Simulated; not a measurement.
Space group P4/nmm:1 (No. 129). a = 3.689 Å, b = 3.689 Å, c = 9.142 Å, α = 90.00°, β = 90.00°, γ = 90.00°
```tsv
atom	site	symmetry	x	y	z
Zr	2c	4mm	0.5000	0.0000	0.7302
Si	2b	-4m2	0.0000	0.0000	0.5000
Te	2c	4mm	0.5000	0.0000	0.1326
```

Equation of state of this ZrSiTe structure (not necessarily the ground state), with shape and atoms relaxed at each volume where symmetry leaves them free. It has no gap at any of these volumes. The calculation used DFT PBE+D3(BJ), scalar-relativistic, plane waves, PAW.

Cutoff 420 eV; k points 10×10×4 on the computed 6-atom cell (Γ-centred); Gaussian smearing, width 0.10 eV; no spin polarisation.

```tsv
V (Å³/atom)	E − E(largest V) (meV/atom)	P (GPa)
18.247	61.00	13.61
18.869	18.17	8.69
19.491	-8.43	5.11
20.113	-22.43	2.10
20.735	-26.51	0.00
21.357	-23.07	-1.62
21.979	-14.66	-2.48
22.809	0.00	-3.09
```

Question: Fit a third-order Birch–Murnaghan equation to E(V).

Answer: V0 = 20.75 Å³/atom, B0 = 59 GPa, B0' = 10.0. B0' is unusual or poorly fixed by this range.

Spin-orbit coupling is left out, which matters for the bands of heavy elements.

Cost: 8 runs of about 10 core-minutes in all, on Intel Xeon 6975P-C (Granite Rapids) (shared hosts).